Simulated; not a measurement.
How much do the gradients of Ba₃MgTaNbO₉ depend on the method?

Cell: a computed structure from the Materials Project (it need not be an observed phase).

```
Ba Mg Ta Nb O
1.0
     5.85185    0.00000    0.00000
    -2.92593    5.06785    0.00000
     0.00000    0.00000    7.19077
Ba Mg Ta Nb O
3 1 1 1 9
Direct
  0.33333 0.66667 0.00045
  0.66667 0.33333 0.66477
  0.00000 0.00000 0.33472
  0.33333 0.66667 0.49854
  0.66667 0.33333 0.17654
  0.00000 0.00000 0.82223
  0.99017 0.49509 0.32443
  0.50491 0.49509 0.32443
  0.50491 0.00983 0.32443
  0.67527 0.83764 0.67543
  0.16236 0.83764 0.67543
  0.16236 0.32473 0.67543
  0.83220 0.16780 0.00106
  0.83220 0.66439 0.00106
  0.33561 0.16780 0.00106
```

Atoms are numbered from 1 in the order listed; like atoms form one site, named after its first atom.

First run. Method: Kohn–Sham DFT, PBE, plane waves and PAW, scalar-relativistic, 420 eV cutoff, Γ-centred 5×5×4 k-points, Fermi–Dirac smearing 0.02 eV.

```csv
site,atom,V_zz (10²¹ V/m²),η
Ba1,1,-0.74,0.00
Ba3,3,1.25,0.00
Mg,4,-0.15,0.00
Ta,5,3.23,0.00
Nb,6,1.12,0.00
O7,7,0.64,0.19
O10,10,0.54,0.43
O13,13,2.24,0.06
```

Second run. The same atoms and settings, except that spin–orbit coupling is included (fully relativistic PAW files).

**Question.** What does the second run give?

**Answer.** 

| site | atom | V_zz | η | change of V_zz |
| --- | --- | --- | --- | --- |
| Ba1 | 1 | -0.74 | 0.00 | 0.00 |
| Ba3 | 3 | 1.27 | 0.00 | +0.02 |
| Mg | 4 | -0.15 | 0.00 | 0.00 |
| Ta | 5 | 3.29 | 0.00 | +0.06 |
| Nb | 6 | 1.13 | 0.00 | +0.01 |
| O7 | 7 | 0.67 | 0.17 | +0.03 |
| O10 | 10 | 0.54 | 0.43 | 0.00 |
| O13 | 13 | 2.27 | 0.06 | +0.03 |

The largest change of V_zz is on Ta, from 3.23 to 3.29. In per cent, |V_zz| changes by 0 to +1 on Ba, +2 on Ta, 0 on Nb, 0 to +4 on O (all sites that start above 0.5). Sites with |V_zz| of 0.02 or less aren't listed.

With these PAW files V_zz is typically within 2 to 3 % of all-electron values, but misses above 10 % occur on Ta.
For the first run: The largest force is 0.6 eV/Å, so the atoms aren't at the calculated equilibrium and relaxing them would move these values.
For the second run: The largest force is 0.6 eV/Å, so the atoms aren't at the calculated equilibrium and relaxing them would move these values.

Of two timed runs behind this (inputs of 15 atoms), the shorter took 38 s of wall time and the longer 6.1 min, on one thread of Arm Neoverse V2. Launch command: `dft run input.yaml --threads 1 --pin off --max-ram 2560MiB --backend cpu --events-out ev --progress --plain --runs-dir out`. The hosts were shared with other jobs. The program was a development build.
